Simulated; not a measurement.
# Mo2C (P-3m1): notebook

Runs on Mo2C. Level: HSE06 form with a typed share of exact exchange. Tasks: single point.

All numbers are computed with an electronic-structure code; they aren't measurements. Logs are shortened: lines on timing, memory, paths and dates and some standing lists are left out, and cuts for length are marked.

## (1) Starting point

Symmetry: P-3m1, No. 164, trigonal system. Conventional cell: a = 3.056 Å, b = 3.056 Å, c = 4.639 Å, α = 90.00°, β = 90.00°, γ = 120.00°. Around Mo (site symmetry 3m) lie 3 C at 2.11 Å. C (site symmetry -3m) has 6 Mo at 2.11 Å as nearest neighbours.

The cell comes from a database or a generator and needn't be the stable form of this composition.

## (2) Single point, HSE06 form with a typed share of exact exchange

input.yaml

```yaml
crystal:
  lattice:
    - [3.0560497016, 0.0, 0.0]
    - [-1.5280248508, 2.6466166768, 0.0]
    - [0.0, 0.0, 4.63895685]
  atoms:
    - { symbol: Mo, position: [0.6666666667, 0.3333333333, 0.75023157] }
    - { symbol: Mo, position: [0.3333333333, 0.6666666667, 0.24976843] }
    - { symbol: C, position: [0.0, 0.0, 0.5] }
hamiltonian:
  xc: { exchange: pbe, correlation: pbe, exx: { coeff: 0.25, omega: 0.2 } }
  pseudopotentials: { kind: paw }
kpoints:
  mp_grid: { grid: [5, 5, 3] }
scf:
  occupations: { method: fermi_dirac, width: 0.05 }
output:
  forces: true
  stress: true
  eigenvalues: true
```

Potentials or basis: built-in PAW.

Command:

```
dft run input.yaml --threads 2 --pin off --max-ram 5632MiB --backend cpu --events-out ev --progress --plain --runs-dir out
```

The log of the run:

```text
Warning: output.stress: scf.convergence.dr2_threshold = 1e-7 eV (the SCF's general default) is looser than the 3e-10 eV advised for a printed stress (1e-10 eV for each atom of the cell: 3). What an SCF threshold leaves in a stress goes as its square root, and in the free energy as the threshold itself, and one threshold admits the most on a small cell: of the crystals measured, under no hybrid functional and no lock of the moments, on runs that ended without the residual-converged pass, on stresses that held no estimate of that error, the worst erred by over 100 MPa in a component at 1e-7 eV an atom and by under 5 at 1e-10. Set scf.convergence.dr2_threshold to 3e-10 eV or tighter. The threshold is an SCF's pass mark: one that does not reach it within its budget of iterations ends unconverged, or closes short of it on a stop that the run arms, and scf.convergence.dr2_threshold's page says what that costs each kind of run
Warning: output.stress: scf.exx.energy_threshold = 1e-6 eV is looser than the 3e-8 eV advised for a stress under a hybrid functional (1e-8 eV for each atom of the cell: 3). Every SCF of the exchange loop can meet its threshold on dr2 while the loop round them stops early: no threshold on dr2 bounds what that leaves in the stress. Set scf.exx.energy_threshold to 3e-8 eV or tighter. The threshold is the loop's pass mark: a loop that does not reach it within its budget of cycles ends unconverged, and scf.exx.energy_threshold's page has the law
Warning: RAYON_NUM_THREADS=2 ignored (pool sized by the plan → 2); use --threads N
Engine: dft, x86_64-unknown-linux-gnu
Pseudopotentials: kind: paw
Pseudopotential: Mo, paw, valence charge 14, recommended cutoff 420 eV (normal), Mo.paw
Pseudopotential: C, paw, valence charge 4, recommended cutoff 420 eV (normal), C.paw
Functional definition: unnamed
  parameter a_1 = 0.25
  parameter omega_1 = 0.2/angstrom
  exchange = pbe_x + (-a_1)*pbe_x_sr(omega_1) + a_1*exact_x_sr(omega_1)
  correlation = pbe_c
Crystal: 3 atoms, lattice volume = 37.521 Å³
Basis set: ecut = 420 eV, 735 PW (Γ), exchange–correlation on 48×48×64 points (8 copies of the dense FFT grid, shifted against one another)
Bands: 20, of which v1, the nominal top of the filled ones, is band 16 counted from 1 (15 counted from 0)
Symmetry: 12 space group operations
Space group: P-3m1 (ITA 164), of the structure as read, at distance tolerance 3.3e-5 Å
k-points: 12 of 75
Non-local potential: Mo, projectors of the file, l = 0: 3, l = 1: 2, l = 2: 2, l = 3: 1
Non-local potential: C, projectors of the file, l = 0: 2, l = 1: 2, l = 2: 1
PAW form: soft (Blöchl's): semilocal exchange-correlation on the pseudo side does not see the compensation charge
PAW frozen core: Mo, regenerated for the run's functional, and the local potential with it (the file was generated under x = pbe(κ = 0.804, μ = 0.2195149727645171), c = pbe(β = 0.06672455060314922))
PAW frozen core: C, regenerated for the run's functional, and the local potential with it (the file was generated under x = pbe(κ = 0.804, μ = 0.2195149727645171), c = pbe(β = 0.06672455060314922))
PAW one-centre angular grid: Mo, 590 points (default); XC on 64 Gauss nodes
PAW one-centre angular grid: C, 110 points (default); XC on 64 Gauss nodes
Initial density: superposition of atomic densities (neutral atoms: chi_scale 0, normalization atom), corrected by the library's trained network
Initial wavefunctions: pseudopotential atomic-orbital guess
Functional: x = pbe(κ = 0.804, μ = 0.2195149727645171), c = pbe(β = 0.06672455060314922), warm-up for x = pbe(κ = 0.804, μ = 0.2195149727645171) + 0.25 (exact − pbe) at short range (hse, ω = 0.2 Å⁻¹), c = pbe(β = 0.06672455060314922)
SCF iter   1: F=—  HF=-10163.176826 eV  |F-HF|=—  |Δ(HF+E_count)|=         —  Δρ=7.03e-3  dr2=7.50e-3  ethr=1.77e-3  ⟨swp⟩=4.6  Hψ=921  notcnv=0
preconditioner: auto → none  [insulator: Δε(μ)=0.228 eV  Ē_g=6.339 eV  σ=0.050 eV  W_gap=0.55  n_scr=8 (ndim 8)  ℏωp=24.2 eV  f_vac=0.000  D(μ)=1.52/eV (n_scr^D=10)]
SCF iter   2: F=—  HF=-10163.177045 eV  |F-HF|=—  |Δ(HF+E_count)|=   2.20e-4  Δρ=3.18e-3  dr2=1.10e-3  ethr=2.34e-5  ⟨swp⟩=3.0  Hψ=526  notcnv=0
SCF iter   3: F=—  HF=-10163.177427 eV  |F-HF|=—  |Δ(HF+E_count)|=   3.82e-4  Δρ=7.26e-4  dr2=2.11e-4  ethr=3.44e-6  ⟨swp⟩=3.0  Hψ=497  notcnv=0
SCF iter   4: F=—  HF=-10163.177415 eV  |F-HF|=—  |Δ(HF+E_count)|=   1.22e-5  Δρ=2.07e-4  dr2=3.75e-5  ethr=6.60e-7  ⟨swp⟩=3.1  Hψ=555  notcnv=0
iter 5 solved again at ethr=1.72e-9 eV; its pass at ethr=1.17e-7 eV (dr2=5.50e-7 eV) is discarded
SCF iter   5: F=—  HF=-10163.177407 eV  |F-HF|=—  |Δ(HF+E_count)|=   7.59e-6  Δρ=4.09e-5  dr2=4.97e-7  ethr=1.72e-9  ⟨swp⟩=3.1  Hψ=1033  notcnv=0
eigensolver tolerance schedule: the retry pair's looser diagonalisation over-reported the residual by 0.11 of it (diagonalisation noise at 0.11 of the residual, at the tolerance the schedule requests for it); recorded, not acted on — ethr = c·dr2/N_el stays at c = 1.0e-1
SCF iter   6: F=—  HF=-10163.177407 eV  |F-HF|=—  |Δ(HF+E_count)|=   5.44e-8  Δρ=7.58e-6  dr2=1.77e-8  ethr=1.55e-9  ⟨swp⟩=3.2  Hψ=528  notcnv=0
SCF iter   7: F=-10163.177407 eV  HF=-10163.177407 eV  |F-HF|=6.17e-10  |Δ(HF+E_count)|=  1.93e-10  Δρ=1.75e-6  dr2=9.31e-10  ethr=5.54e-11  ⟨swp⟩=3.2  Hψ=552  notcnv=0
SCF 1 converged in 7 iterations: F = -10163.177407 eV  dr2 = 9.31e-10
Initial density: handed on by an earlier stage of this run
Initial wavefunctions: those handed on with the density
Functional: x = pbe(κ = 0.804, μ = 0.2195149727645171) + 0.25 (exact − pbe) at short range (hse, ω = 0.2 Å⁻¹), c = pbe(β = 0.06672455060314922)
Exchange kernel: α = 0.2500, screened, ω = 0.2000 Å⁻¹, Wigner–Seitz truncation, v(0) = 1096.0940 eV·Å³, q-mesh 5×5×3, nearest image of the exchange supercell L = 13.92 Å, pair-density grid 15×15×24, without the augmentation charges, whose exchange is taken in its separable form by FFT convolution over the k-point mesh (sized by the pseudopotential files, 18×18×32 at the most), smooth part of the exact exchange by density-matrix convolution
Frozen-core exchange: fock
iter 1 solved again at ethr=1.67e-4 eV; its pass at ethr=1.00e-1 eV (dr2=5.34e-2 eV) is discarded
SCF iter   1: F=—  HF=-10166.964778 eV  |F-HF|=—  |Δ(HF+E_count)|=         —  Δρ=1.22e-2  dr2=5.99e-2  ethr=1.67e-4  ⟨swp⟩=3.8  Hψ=1046  notcnv=0
preconditioner: auto → none  [insulator: Δε(μ)=0.315 eV  Ē_g=7.603 eV  σ=0.050 eV  W_gap=0.59  n_scr=8 (ndim 8)  ℏωp=24.2 eV  f_vac=0.000  D(μ)=1.49/eV (n_scr^D=8)]
SCF iter   2: F=—  HF=-10166.949802 eV  |F-HF|=—  |Δ(HF+E_count)|=   1.50e-2  Δρ=4.51e-3  dr2=5.42e-3  ethr=1.67e-4  ⟨swp⟩=3.0  Hψ=584  notcnv=0
SCF iter   3: F=—  HF=-10166.949196 eV  |F-HF|=—  |Δ(HF+E_count)|=   6.06e-4  Δρ=1.55e-3  dr2=6.79e-4  ethr=1.66e-5  ⟨swp⟩=3.2  Hψ=658  notcnv=0
SCF iter   4: F=—  HF=-10166.948993 eV  |F-HF|=—  |Δ(HF+E_count)|=   2.04e-4  Δρ=5.81e-4  dr2=1.57e-4  ethr=1.98e-6  ⟨swp⟩=3.0  Hψ=607  notcnv=0
SCF iter   5: F=—  HF=-10166.948945 eV  |F-HF|=—  |Δ(HF+E_count)|=   4.82e-5  Δρ=2.51e-4  dr2=1.49e-5  ethr=4.73e-7  ⟨swp⟩=3.0  Hψ=541  notcnv=0
SCF iter   6: F=-10166.948939 eV  HF=-10166.948942 eV  |F-HF|=3.87e-6  |Δ(HF+E_count)|=   2.13e-6  Δρ=1.14e-4  dr2=4.58e-6  ethr=4.56e-8  ⟨swp⟩=3.5  Hψ=578  notcnv=0
SCF 2 stopped early in 6 iterations: F = -10166.948939 eV  dr2 = 4.58e-6
  Residual-converged pass: ⟨swp⟩=4.0  Hψ=681  notcnv=0  max |occ|·‖R‖ = 6.1e-6 eV (tolerance 6.7e-6 eV)  dr2=4.61e-6  dr2_onsite=1.92e-7  max |Δocc| = 6.0e-10
hybrid outer 1: dexx = +1.272e-2 eV, tail = 2.70e-5 eV
Exchange kernel: α = 0.2500, screened, ω = 0.2000 Å⁻¹, Wigner–Seitz truncation, v(0) = 1096.0940 eV·Å³, q-mesh 5×5×3, nearest image of the exchange supercell L = 13.92 Å, pair-density grid 15×15×24, without the augmentation charges, whose exchange is taken in its separable form by FFT convolution over the k-point mesh (sized by the pseudopotential files, 18×18×32 at the most), smooth part of the exact exchange by density-matrix convolution
Frozen-core exchange: fock
SCF iter   1: F=—  HF=-10166.948890 eV  |F-HF|=—  |Δ(HF+E_count)|=         —  Δρ=8.27e-5  dr2=1.71e-6  ethr=4.21e-7  ⟨swp⟩=4.0  Hψ=611  notcnv=0
preconditioner: auto → none  [insulator: Δε(μ)=0.372 eV  Ē_g=7.546 eV  σ=0.050 eV  W_gap=0.71  n_scr=8 (ndim 8)  ℏωp=24.2 eV  f_vac=0.000  D(μ)=1.60/eV (n_scr^D=22)]
SCF iter   2: F=—  HF=-10166.948890 eV  |F-HF|=—  |Δ(HF+E_count)|=   2.22e-7  Δρ=3.69e-5  dr2=5.18e-7  ethr=5.33e-9  ⟨swp⟩=3.3  Hψ=568  notcnv=0
SCF iter   3: F=—  HF=-10166.948890 eV  |F-HF|=—  |Δ(HF+E_count)|=   8.33e-9  Δρ=1.96e-5  dr2=4.57e-8  ethr=1.52e-9  ⟨swp⟩=3.0  Hψ=532  notcnv=0
SCF iter   4: F=—  HF=-10166.948890 eV  |F-HF|=—  |Δ(HF+E_count)|=   8.83e-9  Δρ=7.29e-6  dr2=3.80e-9  ethr=1.36e-10  ⟨swp⟩=3.7  Hψ=529  notcnv=0
SCF iter   5: F=-10166.948890 eV  HF=-10166.948890 eV  |F-HF|=8.89e-10  |Δ(HF+E_count)|=   1.56e-9  Δρ=2.05e-6  dr2=1.22e-9  ethr=1.14e-11  ⟨swp⟩=3.6  Hψ=613  notcnv=0
SCF 3 converged in 5 iterations: F = -10166.948890 eV  dr2 = 1.22e-9
  Residual-converged pass: ⟨swp⟩=3.0  Hψ=604  notcnv=0  max |occ|·‖R‖ = 2.5e-7 eV (tolerance 2.7e-7 eV)  dr2=1.21e-9  dr2_onsite=4.55e-11  max |Δocc| = 1.6e-12
hybrid outer 2: dexx = +4.063e-7 eV, tail = 1.16e-8 eV, Δε = 2.37e-3 eV (about 5.54e-5 eV left of the loop's levels), ΔF = 2.78e-3 eV/Å (tail 4.51e-4)
hybrid SCF converged: 2 outer / 11 inner (+7 warm-up), last move |dexx| = 4.06e-7 eV, tail = 1.16e-8 eV
Stability not checked: this state was not tested for a lower state beside it, because the functional holds exact exchange (a hybrid, or Hartree-Fock), whose exchange loop this test does not read (fock_operator; see scf.lower_state_search)
Free energy (F): -10166.948890 eV
Frozen-core exchange: fock
Harris-Foulkes:  -10166.948890 eV  (|F-HF|=8.89e-10)
Internal energy: -10166.936775 eV  (E = F + TS)
E sigma→0 (E₀):  -10166.942833 eV
Entropy (-TS):   -0.012115 eV (-4.038 meV/atom)
Fermi energy:    19.888517 eV
--- Per-component energies (eV) ---
  E_band       = -179.051530
  E_kinetic    = 968.651959
  E_local      = -1727.370294  (includes V_loc(G=0)·N_el)
  E_nonlocal   = 306.667173
  E_hartree    = 570.962399
  E_xc         = -333.217730
  E_vxc        = -412.006555  (∫ρ·V_xc dr)
  E_exx        = -92.669802  (= α·E_x^exact, valence–valence)
  E_paw        = -6492.857029  (= ΣΔE_a)
  E_vpaw       = -271.578721  (= ΣTr[D̂ρ^β])
  E_aug_tail   = 0.000061  (compensation charges beyond the density's cutoff)
  E_ewald      = -3366.207619
  E_core_change = -0.895893  (= ΣΔE_core)
  E_smearing   = -0.012115  (= −TS)
  E_closure    = -0.000000  (closes the sum)
  Σ components = -10166.948890   (vs F -10166.948890, Δ=0.00e0)
--- Forces (eV/Å), atoms counted from 1 ---
  atom   1  Mo    -0.00000000    -0.00000000    -0.44312335
  atom   2  Mo     0.00000000     0.00000000     0.44312335
  atom   3  C      0.00000000    -0.00000000     0.00000000
  max |Σ_I F_I| component: 1.85e-17 eV/Å
--- Stress (GPa, compression-positive) ---
       -8.531359       0.000000       0.000000
        0.000000      -8.531359       0.000000
       -0.000000       0.000000      -3.846095
  P = ⅓ Tr σ = -6.9696 GPa (-69.696 kbar)
--- Band table (eV; the first three rows and the last of 12) ---
  k-point 0: bands = ["-46.0281", "-45.8389", "-19.2508", "-18.4082", "-18.4082", "-18.2448", "-18.2448", "-18.0680", "4.8974", "11.4674", "13.9646", "13.9646", "16.6615", "18.2691", "18.3027", "18.3027", "18.5952", "18.5952", "20.6935", "20.6935"]
  k-point 1: bands = ["-45.9816", "-45.8864", "-18.9753", "-18.3753", "-18.3677", "-18.3677", "-18.2865", "-18.2865", "5.2360", "11.2415", "13.6786", "13.6786", "16.6517", "17.5052", "17.5616", "17.5616", "19.9434", "19.9434", "21.6172", "21.6172"]
  k-point 2: bands = ["-45.9872", "-45.8292", "-19.1208", "-18.6457", "-18.4969", "-18.4604", "-18.2595", "-18.1355", "5.4524", "12.3279", "12.6579", "14.0361", "16.2576", "16.7903", "17.7191", "18.4798", "19.3973", "19.5129", "21.8676", "22.2827"]
  k-point 11: bands = ["-45.8641", "-45.8443", "-19.1029", "-19.0037", "-18.7738", "-18.5874", "-18.3743", "-18.2772", "6.1544", "12.1193", "13.1058", "13.8244", "16.1219", "16.7922", "17.4270", "19.3412", "21.0716", "21.7432", "22.7010", "23.3207"]
```

It took 7.3 s on 2 threads of Intel Xeon 6975P-C (Granite Rapids), shared host; peak memory 0.76 GiB.

What came out:

| Property | Result |
| --- | --- |
| Free energy | -10166.9489 eV |
| Pressure | -7.0 GPa |
| Largest force | 0.443 eV/Å |
| Band gap on the k mesh | none (metal or under the smearing width) |

Forces on the atoms (eV/Å):
```
Mo   0.000  0.000 -0.443
Mo   0.000  0.000  0.443
C    0.000  0.000  0.000
```

Stress tensor (GPa, compression positive):
```
-8.53  0.00  0.00
 0.00 -8.53  0.00
 0.00  0.00 -3.85
```

Caveat: the k mesh is coarse (spacing up to 0.47 Å⁻¹), so the values aren't converged, least of all with exact exchange; the PAW data sets come from PBE, with cores solved anew for the run's functional, which leaves a small shift of forces and pressure; the thresholds are loose for stress.

## (3) Single point, HSE06 form with a typed share of exact exchange

input.yaml, as its differences from that of step 2:

```diff
@@ -10,3 +10,3 @@
 hamiltonian:
-  xc: { exchange: pbe, correlation: pbe, exx: { coeff: 0.25, omega: 0.2 } }
+  xc: { exchange: pbe, correlation: pbe, exx: { coeff: 0.25, omega: 0.3 } }
   pseudopotentials: { kind: paw }
@@ -20 +20,5 @@
   eigenvalues: true
+  write_density: true
+  write_potential: true
+  elf: true
+  volumetric_format: npy
```

Potentials or basis: built-in PAW.

Command:

```
dft run input.yaml --threads 2 --pin off --max-ram 5632MiB --backend cpu --events-out ev --progress --plain --runs-dir out
```

The log of the run:

```text
Warning: output.stress: scf.convergence.dr2_threshold = 1e-7 eV (the SCF's general default) is looser than the 3e-10 eV advised for a printed stress (1e-10 eV for each atom of the cell: 3). What an SCF threshold leaves in a stress goes as its square root, and in the free energy as the threshold itself, and one threshold admits the most on a small cell: of the crystals measured, under no hybrid functional and no lock of the moments, on runs that ended without the residual-converged pass, on stresses that held no estimate of that error, the worst erred by over 100 MPa in a component at 1e-7 eV an atom and by under 5 at 1e-10. Set scf.convergence.dr2_threshold to 3e-10 eV or tighter. The threshold is an SCF's pass mark: one that does not reach it within its budget of iterations ends unconverged, or closes short of it on a stop that the run arms, and scf.convergence.dr2_threshold's page says what that costs each kind of run
Warning: output.stress: scf.exx.energy_threshold = 1e-6 eV is looser than the 3e-8 eV advised for a stress under a hybrid functional (1e-8 eV for each atom of the cell: 3). Every SCF of the exchange loop can meet its threshold on dr2 while the loop round them stops early: no threshold on dr2 bounds what that leaves in the stress. Set scf.exx.energy_threshold to 3e-8 eV or tighter. The threshold is the loop's pass mark: a loop that does not reach it within its budget of cycles ends unconverged, and scf.exx.energy_threshold's page has the law
[... 106 lines left out ...]
--- Band table (eV; the first three rows and the last of 12) ---
  k-point 0: bands = ["-45.8010", "-45.6117", "-19.0299", "-18.1902", "-18.1902", "-18.0264", "-18.0264", "-17.8529", "5.1211", "11.6794", "14.1334", "14.1334", "16.8101", "18.3906", "18.4213", "18.4213", "18.6645", "18.6645", "20.6226", "20.6226"]
  k-point 1: bands = ["-45.7545", "-45.6593", "-18.7557", "-18.1577", "-18.1497", "-18.1497", "-18.0678", "-18.0678", "5.4550", "11.4558", "13.8606", "13.8606", "16.7933", "17.6277", "17.7012", "17.7012", "19.9377", "19.9377", "21.5089", "21.5089"]
  k-point 2: bands = ["-45.7601", "-45.6021", "-18.9009", "-18.4268", "-18.2785", "-18.2423", "-18.0415", "-17.9194", "5.6698", "12.5291", "12.8502", "14.2004", "16.4046", "16.9243", "17.8285", "18.5379", "19.4496", "19.5497", "21.7674", "22.1856"]
  k-point 11: bands = ["-45.6370", "-45.6172", "-18.8823", "-18.7836", "-18.5547", "-18.3687", "-18.1572", "-18.0604", "6.3656", "12.3154", "13.2908", "14.0016", "16.2631", "16.9394", "17.5514", "19.3741", "20.9991", "21.6503", "22.5754", "23.1860"]
```

rho_z.tsv:

```text
# z_ang	rho[e/angstrom^3]
# format = dft-planar-average/11
# lattice	3.056049702	0.000000000	0.000000000
# lattice	-1.528024851	2.646616677	0.000000000
# lattice	0.000000000	0.000000000	4.638956850
# sites	3
# site	42	1.528024851	0.882205559	3.480291881
# site	42	0.000000000	1.764411118	1.158664969
# site	6	0.000000000	0.000000000	2.319478425
0.000000	2.647774e-1
0.144967	2.787651e-1
0.289935	3.319295e-1
0.434902	4.552120e-1
0.579870	6.660815e-1
0.724837	9.324953e-1
[... 24 lines left out ...]
4.349022	3.319295e-1
4.493989	2.787651e-1
```

Run time: 7.4 s. Hardware: 2 threads of Intel Xeon 6975P-C (Granite Rapids), shared host; peak memory 0.76 GiB.

Results:

```
Free energy            : -10167.0175 eV
Pressure               : -6.2 GPa
Largest force          : 0.412 eV/Å
Band gap on the k mesh : none (metal or under the smearing width)
```

Forces on the atoms (eV/Å):
```
Mo   0.000  0.000 -0.412
Mo   0.000  0.000  0.412
C    0.000  0.000  0.000
```

Stress tensor (GPa, compression positive):
```
-7.75  0.00  0.00
 0.00 -7.75  0.00
 0.00  0.00 -3.14
```

Caveat: the k mesh is coarse (spacing up to 0.47 Å⁻¹), so the values aren't converged, least of all with exact exchange; the PAW data sets come from PBE, with cores solved anew for the run's functional, which leaves a small shift of forces and pressure; the thresholds are loose for stress.
